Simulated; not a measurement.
RbFe2As2:

```
Rb As Fe
1.0
    -1.81906    1.81906    7.71132
     1.81906   -1.81906    7.71132
     1.81906    1.81906   -7.71132
Rb As Fe
1 2 2
Cartesian
  0.0000 0.0000 0.0000
  0.0000 0.0000 10.0320
  0.0000 0.0000 5.3906
  1.8191 0.0000 3.8557
  0.0000 1.8191 3.8557
```

The cell is a database's computed one.

Alike in all runs: program unnamed; functional PBEsol; potentials or basis built-in PAW; cutoff 420 eV (not typed: the program's choice for these potentials); k mesh 10 × 10 × 10; occupations fermi-dirac, width 0.05 eV.

The same cell was started in several ways:

```tsv
start	free energy over the lowest (meV/atom)	net moment (μB)	site or absolute moments (μB)	gap
collinear spin, ferrimagnetic start of up to 3 μB	0.0	2.18	Rb -0.01; As -0.08; Fe +1.22	none (metal or under the smearing width)
collinear spin, antiferromagnetic start of up to 3 μB	0.0	2.18	Rb -0.01; As -0.08; Fe +1.22	none (metal or under the smearing width)
collinear spin, ferromagnetic start of up to 4.5 μB	0.0	2.18	Rb -0.01; As -0.08; Fe +1.22	none (metal or under the smearing width)
no spin polarisation	34.0	-	-	none (metal or under the smearing width)
collinear spin, random start of up to 2.73 μB	0.0	-2.18	Rb +0.01; As +0.08; Fe -1.22	none (metal or under the smearing width)
collinear spin, ferromagnetic start of up to 3 μB	0.0	2.18	Rb -0.01; As -0.08; Fe +1.22	none (metal or under the smearing width)
```

Allowing spin polarisation gains 34 meV/atom. A still lower state may exist.

Caveats: the starting moments weren't kept (some runs); forces of over 1 eV/Å show positions far from the minimum, so gaps and moduli don't describe the material at rest (some runs).

Cost: 6 timed runs behind this (PBEsol single point; inputs of 5 atoms) took 22 s to 4.4 min of wall time each (median 2.1 min), on one thread of Intel Xeon at 2.3 GHz. Launch command: `dft run input.yaml --threads 1 --pin off --max-ram 3584MiB --backend cpu --events-out ev --progress --plain --runs-dir out`. The hosts were shared, and the program was a development build.
